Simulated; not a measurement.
Crystal: SrCo2As2.

```
Sr As Co
1.0
    -1.99076    1.99076    5.72436
     1.99076   -1.99076    5.72436
     1.99076    1.99076   -5.72436
Sr As Co
1 2 2
Cartesian
  0.0000 0.0000 0.0000
  0.0000 0.0000 7.4262
  0.0000 0.0000 4.0226
  1.9908 0.0000 2.8622
  0.0000 1.9908 2.8622
```

The cell is a database's computed one.

| Property | Result |
| --- | --- |
| Program | unnamed code |
| Task | relaxation of cell and atoms |
| Functional | PBEsol |
| Potentials or basis | built-in PAW |
| Cutoff | 420 eV (not typed: the program's choice for these potentials) |
| k mesh | 9 × 9 × 9 |
| Occupations | fermi-dirac, width 0.05 eV |
| Spin | collinear spin, ferromagnetic start |
| Starting moments | [0.0, 0.0, 0.0, 2.0, 2.0] μB |

At the start: volume 18.15 Å³/atom.

Task: Where does the relaxation end?

Result: It ends after 7 steps and the volume is 17.42 Å³/atom (-4.0 %); space group I4/mmm (No. 139, to 0.05 Å); moment 0.86 μB per cell.

Step by step:
| step | energy change (eV) | largest force (eV/Å) | volume (Å³) |
| --- | --- | --- | --- |
| 1 | 0.0000 | 0.2644 | 90.75 |
| 2 | -0.0438 | 0.1360 | 85.89 |
| 3 | -0.0491 | 0.0006 | 87.01 |
| 4 | -0.0503 | 0.0230 | 87.08 |
| 5 | -0.0516 | 0.0008 | 87.07 |
| 6 | -0.0517 | 0.0009 | 87.11 |
| 7 | -0.0508 | 0.0010 | 87.11 |

Final structure:
```xyz
5
Lattice="-1.9483 1.9483 5.7373 1.9483 -1.9483 5.7373 1.9483 1.9483 -5.7373" Properties=species:S:1:pos:R:3 pbc="T T T"
Sr    0.0000    0.0000    0.0000
As    0.0000    0.0000    7.3893
As    0.0000    0.0000    4.0852
Co    1.9483    0.0000    2.8686
Co    0.0000    1.9483    2.8686
```

Caveat: the plane-wave basis is chosen anew once the cell has moved, so the energies of steps on either side of that aren't comparable; the PAW data sets come from PBE, with cores solved anew for the run's functional, which leaves a small shift of forces and pressure.

Cost: the PBEsol cell relaxation behind this (5 atoms in its input) took 2.3 min on 2 threads of Intel Xeon 6975P-C (Granite Rapids), with a peak memory of 0.77 GiB. Launch command: `dft run input.yaml --threads 2 --pin off --max-ram 5632MiB --backend cpu --events-out ev --progress --plain --runs-dir out`. The host was shared, so the time is rough. The program was a development build.
